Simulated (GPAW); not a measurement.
# AlPt (Pm-3m) in GPAW: notebook

The runs below take AlPt through phonons, with PBE, r2SCAN.

All numbers are computed with GPAW 26.7.0; they aren't measurements. Logs are shortened: lines on timing, memory, paths and dates and some standing lists are left out, and cuts for length are marked. The log counts tension as positive stress, the text compression.

## (1) Starting point

The structure is cubic, space group Pm-3m (No. 221). Conventional cell: a = 3.092 Å, b = 3.092 Å, c = 3.092 Å, α = 90.00°, β = 90.00°, γ = 90.00°. Around Pt (site symmetry m-3m) lie 8 Al at 2.68 Å. Al (site symmetry m-3m) is surrounded by 8 Pt at 2.68 Å.

Measurements of this composition are mostly on another form, of space group No. 198.

## (2) Phonons, PBE

run.py

```python
import json
import numpy as np
from ase import Atoms
from ase.constraints import FixSymmetry
from ase.filters import FrechetCellFilter
from ase.io import read, write
from ase.optimize import BFGS
from phonopy import Phonopy
from phonopy.structure.atoms import PhonopyAtoms
from gpaw import GPAW, PW

atoms = read('AlPt.xyz')

calc = GPAW(mode=PW(600),
            xc='PBE',
            kpts={'size': (9, 9, 9), 'gamma': True},
            occupations={'name': 'fermi-dirac', 'width': 0.05},
            nbands=20,
            convergence={'density': 1e-06, 'eigenstates': 1e-09},
            maxiter=150,
            txt='gpaw.txt')
atoms.calc = calc
atoms.set_constraint(FixSymmetry(atoms))
BFGS(FrechetCellFilter(atoms), trajectory='relax.traj', logfile='-').run(fmax=0.005, steps=40)
atoms.set_constraint()
energy = atoms.get_potential_energy()
forces = atoms.get_forces()
stress = atoms.get_stress()
calc.write('gs.gpw')
write('result.traj', atoms)
print('Cell:', atoms.cell.cellpar().round(4))
print(atoms.get_scaled_positions().round(5))

def force_constants(scale):
    unit = PhonopyAtoms(symbols=atoms.get_chemical_symbols(), cell=atoms.cell[:] * scale**(1 / 3),
                        scaled_positions=atoms.get_scaled_positions())
    ph = Phonopy(unit, supercell_matrix=np.diag([1, 1, 1]), primitive_matrix=np.eye(3), symprec=1e-4)
    ph.generate_displacements(distance=0.01)
    forces = []
    for i, sc in enumerate(ph.supercells_with_displacements):
        a = Atoms(sc.symbols, cell=sc.cell, scaled_positions=sc.scaled_positions, pbc=True)
        c = GPAW(mode=PW(510),
                 xc='PBE',
                 kpts={'size': (9, 9, 9), 'gamma': True},
                 occupations={'name': 'fermi-dirac', 'width': 0.05},
                 nbands=20,
                 convergence={'density': 1e-06, 'eigenstates': 1e-09},
                 maxiter=150,
                 txt=f'disp-{scale:.3f}-{i:02d}.txt')
        a.calc = c
        f = a.get_forces()
        forces.append(f - f.mean(axis=0))
        print(f'displacement {i}: drift', f.mean(axis=0).round(5), flush=True)
    ph.forces = forces
    ph.produce_force_constants()
    ph.symmetrize_force_constants()
    return ph

qpoints = [[0.0, 0.0, 0.0]]
results = {}
for scale in [1.0]:
    ph = force_constants(scale)
    ph.run_qpoints(qpoints)
    nu = ph.qpoints.frequencies * 33.35641  # THz to cm^-1
    results[f'{scale:.3f}'] = nu.tolist()
    for qp, f in zip(qpoints, nu):
        print(scale, np.round(qp, 4), f.round(2))
json.dump(results, open('phonons.json', 'w'))
```

AlPt.xyz

```xyz
2
Lattice="3.0915460000 0.0000000000 0.0000000000 0.0000000000 3.0915460000 0.0000000000 0.0000000000 0.0000000000 3.0915460000" Properties=species:S:1:pos:R:3 pbc="T T T"
Pt     1.5457730000      1.5457730000      1.5457730000
Al     0.0000000000      0.0000000000      0.0000000000
```

Potentials or basis: GPAW PAW data sets (gpaw-data 1.2.1), pw.

On the command line:

```sh
$ OMP_NUM_THREADS=1 python run.py
```

gpaw.txt:

```text
__  _  _
 | _ |_)|_||  |
 |__||  | ||/\| - 26.7.0

Input parameters:
  mode=PW(ecut=600.0),
  convergence={'density': 1e-06, 'eigenstates': 1e-09},
  kpts=MonkhorstPack(size=(9, 9, 9), gamma=True),
  maxiter=150,
  nbands=20,
  occupations=Occupations(name='fermi-dirac', width=0.05),
  xc=XC(name='PBE')

Diagonalizing LCAO Hamiltonian
Converting LCAO to pw mode
   .-------.
  /|       |
 * |       |
 | |  Pt   |
 | .-------.
 |/       /
 Al------*

Atoms  # Å, Bohr magnetons
|   | symbol |         x |         y |         z |    initial magnetic moments |
|---|--------|-----------|-----------|-----------|-----------------------------|
| 0 |     Pt |  1.545773 |  1.545773 |  1.545773 | ( 0.0000,  0.0000,  0.0000) |
| 1 |     Al | -0.000000 | -0.000000 | -0.000000 | ( 0.0000,  0.0000,  0.0000) |

Unit cell  # Å
| periodic |        x |        y |        z |  lengths |    angles |
|----------|----------|----------|----------|----------|-----------|
|      yes | 3.091546 | 0.000000 | 0.000000 | 3.091546 | 90.000000 |
|      yes | 0.000000 | 3.091546 | 0.000000 | 3.091546 | 90.000000 |
|      yes | 0.000000 | 0.000000 | 3.091546 | 3.091546 | 90.000000 |

Number of symmetries: 48
Symmetry operations  # r_c * U_cc + t_c -> r_c
|    | kind |            matrix            |
|----|------|------------------------------|
|  0 |  E   |  1, 0, 0,  0, 1, 0,  0, 0, 1 |
|  1 |  σ   |  1, 0, 0,  0, 1, 0,  0, 0,-1 |
|  2 |  σ   |  1, 0, 0,  0, 0, 1,  0, 1, 0 |
|  3 |  C4  |  1, 0, 0,  0, 0, 1,  0,-1, 0 |
|  4 |  C4  |  1, 0, 0,  0, 0,-1,  0, 1, 0 |
|  5 |  σ   |  1, 0, 0,  0, 0,-1,  0,-1, 0 |
|  6 |  σ   |  1, 0, 0,  0,-1, 0,  0, 0, 1 |
|  7 |  C2  |  1, 0, 0,  0,-1, 0,  0, 0,-1 |
|  8 |  σ   |  0, 1, 0,  1, 0, 0,  0, 0, 1 |
|  9 |  C2  |  0, 1, 0,  1, 0, 0,  0, 0,-1 |
| 10 |  C3  |  0, 1, 0,  0, 0, 1,  1, 0, 0 |
| 11 |  S6  |  0, 1, 0,  0, 0, 1, -1, 0, 0 |
| 12 |  S6  |  0, 1, 0,  0, 0,-1,  1, 0, 0 |
| 13 |  C3  |  0, 1, 0,  0, 0,-1, -1, 0, 0 |
| 14 |  C4  |  0, 1, 0, -1, 0, 0,  0, 0, 1 |
| 15 |  S4  |  0, 1, 0, -1, 0, 0,  0, 0,-1 |
| 16 |  C3  |  0, 0, 1,  1, 0, 0,  0, 1, 0 |
| 17 |  S6  |  0, 0, 1,  1, 0, 0,  0,-1, 0 |
| 18 |  σ   |  0, 0, 1,  0, 1, 0,  1, 0, 0 |
| 19 |  C4  |  0, 0, 1,  0, 1, 0, -1, 0, 0 |
| 20 |  C2  |  0, 0, 1,  0,-1, 0,  1, 0, 0 |
| 21 |  S4  |  0, 0, 1,  0,-1, 0, -1, 0, 0 |
| 22 |  S6  |  0, 0, 1, -1, 0, 0,  0, 1, 0 |
| 23 |  C3  |  0, 0, 1, -1, 0, 0,  0,-1, 0 |
| 24 |  S6  |  0, 0,-1,  1, 0, 0,  0, 1, 0 |
| 25 |  C3  |  0, 0,-1,  1, 0, 0,  0,-1, 0 |
| 26 |  C4  |  0, 0,-1,  0, 1, 0,  1, 0, 0 |
| 27 |  σ   |  0, 0,-1,  0, 1, 0, -1, 0, 0 |
| 28 |  S4  |  0, 0,-1,  0,-1, 0,  1, 0, 0 |
| 29 |  C2  |  0, 0,-1,  0,-1, 0, -1, 0, 0 |
| 30 |  C3  |  0, 0,-1, -1, 0, 0,  0, 1, 0 |
| 31 |  S6  |  0, 0,-1, -1, 0, 0,  0,-1, 0 |
| 32 |  C4  |  0,-1, 0,  1, 0, 0,  0, 0, 1 |
| 33 |  S4  |  0,-1, 0,  1, 0, 0,  0, 0,-1 |
[... 182 lines left out ...]
|          0 |       -42.435 |     2.000 |
|          1 |       -42.435 |     2.000 |
|          2 |       -42.435 |     2.000 |
|          3 |        -0.762 |     2.000 |
|          4 |         5.176 |     2.000 |
|          5 |         5.176 |     2.000 |
[... 9 lines left out ...]
|         15 |        28.861 |     0.000 |
|         16 |        28.861 |     0.000 |
|        ... |               |           |
|         19 |        29.951 |     0.000 |

No gap
No difference between direct/indirect transitions

Stress tensor  # eV/Ang^3
|         x |         y |         z |
|-----------|-----------|-----------|
| -0.001428 |  0.000000 |  0.000000 |
|  0.000000 | -0.001428 |  0.000000 |
|  0.000000 |  0.000000 | -0.001428 |

Forces  # eV/Ang
|       x |       y |       z |
|---------|---------|---------|
| 0.00000 | 0.00000 | 0.00000 |  # Pt   0
| 0.00000 | 0.00000 | 0.00000 |  # Al   1

Interpolating wave functions to new cell
   .-------.
  /|       |
 * |       |
 | |  Pt   |
 | .-------.
 |/       /
 Al------*

Atoms  # Å, Bohr magnetons
|   | symbol |         x |         y |         z |    initial magnetic moments |
|---|--------|-----------|-----------|-----------|-----------------------------|
| 0 |     Pt |  1.546006 |  1.546006 |  1.546006 | ( 0.0000,  0.0000,  0.0000) |
| 1 |     Al | -0.000000 | -0.000000 | -0.000000 | ( 0.0000,  0.0000,  0.0000) |

Unit cell  # Å
| periodic |        x |        y |        z |  lengths |    angles |
|----------|----------|----------|----------|----------|-----------|
|      yes | 3.092012 | 0.000000 | 0.000000 | 3.092012 | 90.000000 |
|      yes | 0.000000 | 3.092012 | 0.000000 | 3.092012 | 90.000000 |
|      yes | 0.000000 | 0.000000 | 3.092012 | 3.092012 | 90.000000 |

Number of symmetries: 48
Symmetry operations  # r_c * U_cc + t_c -> r_c
|    | kind |            matrix            |
|----|------|------------------------------|
|  0 |  E   |  1, 0, 0,  0, 1, 0,  0, 0, 1 |
|  1 |  σ   |  1, 0, 0,  0, 1, 0,  0, 0,-1 |
|  2 |  σ   |  1, 0, 0,  0, 0, 1,  0, 1, 0 |
|  3 |  C4  |  1, 0, 0,  0, 0, 1,  0,-1, 0 |
|  4 |  C4  |  1, 0, 0,  0, 0,-1,  0, 1, 0 |
|  5 |  σ   |  1, 0, 0,  0, 0,-1,  0,-1, 0 |
|  6 |  σ   |  1, 0, 0,  0,-1, 0,  0, 0, 1 |
|  7 |  C2  |  1, 0, 0,  0,-1, 0,  0, 0,-1 |
|  8 |  σ   |  0, 1, 0,  1, 0, 0,  0, 0, 1 |
|  9 |  C2  |  0, 1, 0,  1, 0, 0,  0, 0,-1 |
| 10 |  C3  |  0, 1, 0,  0, 0, 1,  1, 0, 0 |
| 11 |  S6  |  0, 1, 0,  0, 0, 1, -1, 0, 0 |
| 12 |  S6  |  0, 1, 0,  0, 0,-1,  1, 0, 0 |
| 13 |  C3  |  0, 1, 0,  0, 0,-1, -1, 0, 0 |
| 14 |  C4  |  0, 1, 0, -1, 0, 0,  0, 0, 1 |
| 15 |  S4  |  0, 1, 0, -1, 0, 0,  0, 0,-1 |
| 16 |  C3  |  0, 0, 1,  1, 0, 0,  0, 1, 0 |
| 17 |  S6  |  0, 0, 1,  1, 0, 0,  0,-1, 0 |
| 18 |  σ   |  0, 0, 1,  0, 1, 0,  1, 0, 0 |
| 19 |  C4  |  0, 0, 1,  0, 1, 0, -1, 0, 0 |
| 20 |  C2  |  0, 0, 1,  0,-1, 0,  1, 0, 0 |
| 21 |  S4  |  0, 0, 1,  0,-1, 0, -1, 0, 0 |
| 22 |  S6  |  0, 0, 1, -1, 0, 0,  0, 1, 0 |
| 23 |  C3  |  0, 0, 1, -1, 0, 0,  0,-1, 0 |
| 24 |  S6  |  0, 0,-1,  1, 0, 0,  0, 1, 0 |
| 25 |  C3  |  0, 0,-1,  1, 0, 0,  0,-1, 0 |
| 26 |  C4  |  0, 0,-1,  0, 1, 0,  1, 0, 0 |
| 27 |  σ   |  0, 0,-1,  0, 1, 0, -1, 0, 0 |
| 28 |  S4  |  0, 0,-1,  0,-1, 0,  1, 0, 0 |
| 29 |  C2  |  0, 0,-1,  0,-1, 0, -1, 0, 0 |
| 30 |  C3  |  0, 0,-1, -1, 0, 0,  0, 1, 0 |
| 31 |  S6  |  0, 0,-1, -1, 0, 0,  0,-1, 0 |
| 32 |  C4  |  0,-1, 0,  1, 0, 0,  0, 0, 1 |
| 33 |  S4  |  0,-1, 0,  1, 0, 0,  0, 0,-1 |
[... 179 lines left out ...]
|          0 |       -42.441 |     2.000 |
|          1 |       -42.441 |     2.000 |
|          2 |       -42.441 |     2.000 |
|          3 |        -0.765 |     2.000 |
|          4 |         5.172 |     2.000 |
|          5 |         5.172 |     2.000 |
[... 9 lines left out ...]
|         15 |        28.852 |     0.000 |
|         16 |        28.852 |     0.000 |
|        ... |               |           |
|         19 |        29.939 |     0.000 |

No gap
No difference between direct/indirect transitions

Stress tensor  # eV/Ang^3
|         x |         y |         z |
|-----------|-----------|-----------|
| -0.000907 |  0.000000 |  0.000000 |
|  0.000000 | -0.000907 |  0.000000 |
|  0.000000 |  0.000000 | -0.000907 |

Forces  # eV/Ang
|        x |        y |       z |
|----------|----------|---------|
| -0.00000 | -0.00000 | 0.00000 |  # Pt   0
|  0.00000 |  0.00000 | 0.00000 |  # Al   1

Interpolating wave functions to new cell

            Pt

       Al

Atoms  # Å, Bohr magnetons
|   | symbol |         x |         y |         z |    initial magnetic moments |
|---|--------|-----------|-----------|-----------|-----------------------------|
| 0 |     Pt |  1.546412 |  1.546412 |  1.546412 | ( 0.0000,  0.0000,  0.0000) |
| 1 |     Al | -0.000000 | -0.000000 | -0.000000 | ( 0.0000,  0.0000,  0.0000) |

Unit cell  # Å
| periodic |         x |        y |         z |  lengths |    angles |
|----------|-----------|----------|-----------|----------|-----------|
|      yes |  3.092824 | 0.000000 | -0.000000 | 3.092824 | 90.000000 |
|      yes | -0.000000 | 3.092824 | -0.000000 | 3.092824 | 90.000000 |
|      yes |  0.000000 | 0.000000 |  3.092824 | 3.092824 | 90.000000 |

Number of symmetries: 48
Symmetry operations  # r_c * U_cc + t_c -> r_c
|    | kind |            matrix            |
|----|------|------------------------------|
|  0 |  E   |  1, 0, 0,  0, 1, 0,  0, 0, 1 |
|  1 |  σ   |  1, 0, 0,  0, 1, 0,  0, 0,-1 |
|  2 |  σ   |  1, 0, 0,  0, 0, 1,  0, 1, 0 |
|  3 |  C4  |  1, 0, 0,  0, 0, 1,  0,-1, 0 |
|  4 |  C4  |  1, 0, 0,  0, 0,-1,  0, 1, 0 |
|  5 |  σ   |  1, 0, 0,  0, 0,-1,  0,-1, 0 |
|  6 |  σ   |  1, 0, 0,  0,-1, 0,  0, 0, 1 |
|  7 |  C2  |  1, 0, 0,  0,-1, 0,  0, 0,-1 |
|  8 |  σ   |  0, 1, 0,  1, 0, 0,  0, 0, 1 |
|  9 |  C2  |  0, 1, 0,  1, 0, 0,  0, 0,-1 |
| 10 |  C3  |  0, 1, 0,  0, 0, 1,  1, 0, 0 |
| 11 |  S6  |  0, 1, 0,  0, 0, 1, -1, 0, 0 |
| 12 |  S6  |  0, 1, 0,  0, 0,-1,  1, 0, 0 |
| 13 |  C3  |  0, 1, 0,  0, 0,-1, -1, 0, 0 |
| 14 |  C4  |  0, 1, 0, -1, 0, 0,  0, 0, 1 |
| 15 |  S4  |  0, 1, 0, -1, 0, 0,  0, 0,-1 |
| 16 |  C3  |  0, 0, 1,  1, 0, 0,  0, 1, 0 |
| 17 |  S6  |  0, 0, 1,  1, 0, 0,  0,-1, 0 |
| 18 |  σ   |  0, 0, 1,  0, 1, 0,  1, 0, 0 |
| 19 |  C4  |  0, 0, 1,  0, 1, 0, -1, 0, 0 |
| 20 |  C2  |  0, 0, 1,  0,-1, 0,  1, 0, 0 |
| 21 |  S4  |  0, 0, 1,  0,-1, 0, -1, 0, 0 |
| 22 |  S6  |  0, 0, 1, -1, 0, 0,  0, 1, 0 |
| 23 |  C3  |  0, 0, 1, -1, 0, 0,  0,-1, 0 |
| 24 |  S6  |  0, 0,-1,  1, 0, 0,  0, 1, 0 |
| 25 |  C3  |  0, 0,-1,  1, 0, 0,  0,-1, 0 |
| 26 |  C4  |  0, 0,-1,  0, 1, 0,  1, 0, 0 |
| 27 |  σ   |  0, 0,-1,  0, 1, 0, -1, 0, 0 |
| 28 |  S4  |  0, 0,-1,  0,-1, 0,  1, 0, 0 |
| 29 |  C2  |  0, 0,-1,  0,-1, 0, -1, 0, 0 |
| 30 |  C3  |  0, 0,-1, -1, 0, 0,  0, 1, 0 |
| 31 |  S6  |  0, 0,-1, -1, 0, 0,  0,-1, 0 |
| 32 |  C4  |  0,-1, 0,  1, 0, 0,  0, 0, 1 |
| 33 |  S4  |  0,-1, 0,  1, 0, 0,  0, 0,-1 |
[... 179 lines left out ...]
|          0 |       -42.450 |     2.000 |
|          1 |       -42.450 |     2.000 |
|          2 |       -42.450 |     2.000 |
|          3 |        -0.769 |     2.000 |
|          4 |         5.166 |     2.000 |
|          5 |         5.166 |     2.000 |
[... 9 lines left out ...]
|         15 |        28.837 |     0.000 |
|         16 |        28.837 |     0.000 |
|        ... |               |           |
|         19 |        29.920 |     0.000 |

No gap
No difference between direct/indirect transitions

Stress tensor  # eV/Ang^3
|         x |         y |         z |
|-----------|-----------|-----------|
| -0.000001 | -0.000000 |  0.000000 |
| -0.000000 | -0.000001 |  0.000000 |
|  0.000000 |  0.000000 | -0.000001 |

Forces  # eV/Ang
|        x |        y |        z |
|----------|----------|----------|
| -0.00000 | -0.00000 |  0.00000 |  # Pt   0
|  0.00000 |  0.00000 | -0.00000 |  # Al   1

# Writing to gs.gpw (mode='')
```

Run time: 74 s. Hardware: 1 thread of Arm Neoverse V2, shared host; peak memory 0.26 GiB.

What came out:

```
Free energy                            : -11.9848 eV
Relaxed volume                         : 14.79 Å³/atom
Relaxed cell                           : a = 3.093 Å, b = 3.093 Å, c = 3.093 Å, α = 90.00°, β = 90.00°, γ = 90.00°
Space group after relaxing (to 0.05 Å) : Pm-3m (No. 221)
Pressure after relaxing                : 0.0 GPa
Band gap on the k mesh                 : none (metal or under the smearing width)
Highest phonon frequency at Γ          : 210 cm⁻¹
```

Final structure:
```cif
data_structure
_symmetry_space_group_name_H-M 'P 1'
_symmetry_Int_Tables_number 1
_cell_length_a 3.0928
_cell_length_b 3.0928
_cell_length_c 3.0928
_cell_angle_alpha 90.000
_cell_angle_beta 90.000
_cell_angle_gamma 90.000
_cell_volume 29.58
loop_
_atom_site_label
_atom_site_type_symbol
_atom_site_fract_x
_atom_site_fract_y
_atom_site_fract_z
_atom_site_occupancy
Pt1 Pt 0.50000 0.50000 0.50000 1
Al1 Al 0.00000 0.00000 0.00000 1
```

Phonon frequencies in cm⁻¹ (negative: imaginary):
| q point | frequencies |
| --- | --- |
| (0.000, 0.000, 0.000) | 0 0 0 210 210 210 |

Caveat: the cutoff is short for stress and forces, so pressures can be off by a GPa or more.

## (3) Phonons, r2SCAN

Edit run.py of step 2 so:

```diff
@@ -14,3 +14,3 @@
 calc = GPAW(mode=PW(600),
-            xc='PBE',
+            xc='MGGA_X_R2SCAN+MGGA_C_R2SCAN',
             kpts={'size': (9, 9, 9), 'gamma': True},
@@ -43,3 +43,3 @@
         c = GPAW(mode=PW(510),
-                 xc='PBE',
+                 xc='MGGA_X_R2SCAN+MGGA_C_R2SCAN',
                  kpts={'size': (9, 9, 9), 'gamma': True},
```

AlPt.xyz is that of step 2.

Potentials or basis: GPAW PAW data sets (gpaw-data 1.2.1), pw.

On the command line:

```sh
$ OMP_NUM_THREADS=1 python run.py
```

gpaw.txt:

```text
__  _  _
 | _ |_)|_||  |
 |__||  | ||/\| - 26.7.0

Input parameters:
  mode=PW(ecut=600.0),
  convergence={'density': 1e-06, 'eigenstates': 1e-09},
  kpts=MonkhorstPack(size=(9, 9, 9), gamma=True),
  maxiter=150,
  nbands=20,
  occupations=Occupations(name='fermi-dirac', width=0.05),
  xc=XC(name='MGGA_X_R2SCAN+MGGA_C_R2SCAN')

Diagonalizing LCAO Hamiltonian
Converting LCAO to pw mode
   .-------.
  /|       |
 * |       |
 | |  Pt   |
 | .-------.
 |/       /
 Al------*

Atoms  # Å, Bohr magnetons
|   | symbol |         x |         y |         z |    initial magnetic moments |
|---|--------|-----------|-----------|-----------|-----------------------------|
| 0 |     Pt |  1.545773 |  1.545773 |  1.545773 | ( 0.0000,  0.0000,  0.0000) |
| 1 |     Al | -0.000000 | -0.000000 | -0.000000 | ( 0.0000,  0.0000,  0.0000) |

Unit cell  # Å
| periodic |        x |        y |        z |  lengths |    angles |
|----------|----------|----------|----------|----------|-----------|
|      yes | 3.091546 | 0.000000 | 0.000000 | 3.091546 | 90.000000 |
|      yes | 0.000000 | 3.091546 | 0.000000 | 3.091546 | 90.000000 |
|      yes | 0.000000 | 0.000000 | 3.091546 | 3.091546 | 90.000000 |

Number of symmetries: 48
Symmetry operations  # r_c * U_cc + t_c -> r_c
|    | kind |            matrix            |
|----|------|------------------------------|
|  0 |  E   |  1, 0, 0,  0, 1, 0,  0, 0, 1 |
|  1 |  σ   |  1, 0, 0,  0, 1, 0,  0, 0,-1 |
[... 561 lines left out ...]
|  4 |  C4  |  1, 0, 0,  0, 0,-1,  0, 1, 0 |
|  5 |  σ   |  1, 0, 0,  0, 0,-1,  0,-1, 0 |
|  6 |  σ   |  1, 0, 0,  0,-1, 0,  0, 0, 1 |
|  7 |  C2  |  1, 0, 0,  0,-1, 0,  0, 0,-1 |
|  8 |  σ   |  0, 1, 0,  1, 0, 0,  0, 0, 1 |
[... 232 lines left out ...]
No gap
No difference between direct/indirect transitions

Stress tensor  # eV/Ang^3
|         x |         y |         z |
|-----------|-----------|-----------|
| -0.000391 |  0.000000 |  0.000000 |
|  0.000000 | -0.000391 |  0.000000 |
|  0.000000 |  0.000000 | -0.000391 |

Forces  # eV/Ang
|        x |        y |        z |
|----------|----------|----------|
| -0.00000 | -0.00000 | -0.00000 |  # Pt   0
|  0.00000 |  0.00000 |  0.00000 |  # Al   1

Interpolating wave functions to new cell

            Pt

       Al

Atoms  # Å, Bohr magnetons
|   | symbol |         x |         y |         z |    initial magnetic moments |
|---|--------|-----------|-----------|-----------|-----------------------------|
| 0 |     Pt |  1.535936 |  1.535936 |  1.535936 | ( 0.0000,  0.0000,  0.0000) |
| 1 |     Al | -0.000000 | -0.000000 | -0.000000 | ( 0.0000,  0.0000,  0.0000) |

Unit cell  # Å
| periodic |         x |        y |         z |  lengths |    angles |
|----------|-----------|----------|-----------|----------|-----------|
|      yes |  3.071871 | 0.000000 |  0.000000 | 3.071871 | 90.000000 |
|      yes | -0.000000 | 3.071871 | -0.000000 | 3.071871 | 90.000000 |
|      yes | -0.000000 | 0.000000 |  3.071871 | 3.071871 | 90.000000 |

Number of symmetries: 48
Symmetry operations  # r_c * U_cc + t_c -> r_c
|    | kind |            matrix            |
|----|------|------------------------------|
|  0 |  E   |  1, 0, 0,  0, 1, 0,  0, 0, 1 |
|  1 |  σ   |  1, 0, 0,  0, 1, 0,  0, 0,-1 |
|  2 |  σ   |  1, 0, 0,  0, 0, 1,  0, 1, 0 |
|  3 |  C4  |  1, 0, 0,  0, 0, 1,  0,-1, 0 |
|  4 |  C4  |  1, 0, 0,  0, 0,-1,  0, 1, 0 |
|  5 |  σ   |  1, 0, 0,  0, 0,-1,  0,-1, 0 |
|  6 |  σ   |  1, 0, 0,  0,-1, 0,  0, 0, 1 |
|  7 |  C2  |  1, 0, 0,  0,-1, 0,  0, 0,-1 |
|  8 |  σ   |  0, 1, 0,  1, 0, 0,  0, 0, 1 |
[... 242 lines left out ...]
Forces  # eV/Ang
|        x |        y |        z |
|----------|----------|----------|
| -0.00000 | -0.00000 | -0.00000 |  # Pt   0
|  0.00000 |  0.00000 |  0.00000 |  # Al   1

# Writing to gs.gpw (mode='')
```

Wall time 4.1 min (1 thread of Arm Neoverse V2, shared host); peak memory 0.93 GiB.

What came out:

| Quantity | Value |
| --- | --- |
| Free energy | -30.5629 eV |
| Relaxed volume | 14.49 Å³/atom |
| Relaxed cell | a = 3.072 Å, b = 3.072 Å, c = 3.072 Å, α = 90.00°, β = 90.00°, γ = 90.00° |
| Space group after relaxing (to 0.05 Å) | Pm-3m (No. 221) |
| Pressure after relaxing | 0.0 GPa |
| Band gap on the k mesh | none (metal or under the smearing width) |
| Highest phonon frequency at Γ | 224 cm⁻¹ |

Final structure:
```
CELL_PARAMETERS angstrom
3.07187 0.00000 0.00000
0.00000 3.07187 0.00000
0.00000 0.00000 3.07187
ATOMIC_POSITIONS crystal
Pt 0.50000 0.50000 0.50000
Al 0.00000 0.00000 0.00000
```

Phonon frequencies in cm⁻¹ (negative: imaginary):
| q point | frequencies |
| --- | --- |
| (0.000, 0.000, 0.000) | 0 0 0 224 224 224 |

Caveat: the cutoff is short for stress and forces, so pressures can be off by a GPa or more; the PAW data sets were made with another functional, which shifts forces and pressure a little. Spin-orbit coupling is left out, which matters for the levels of Pt.
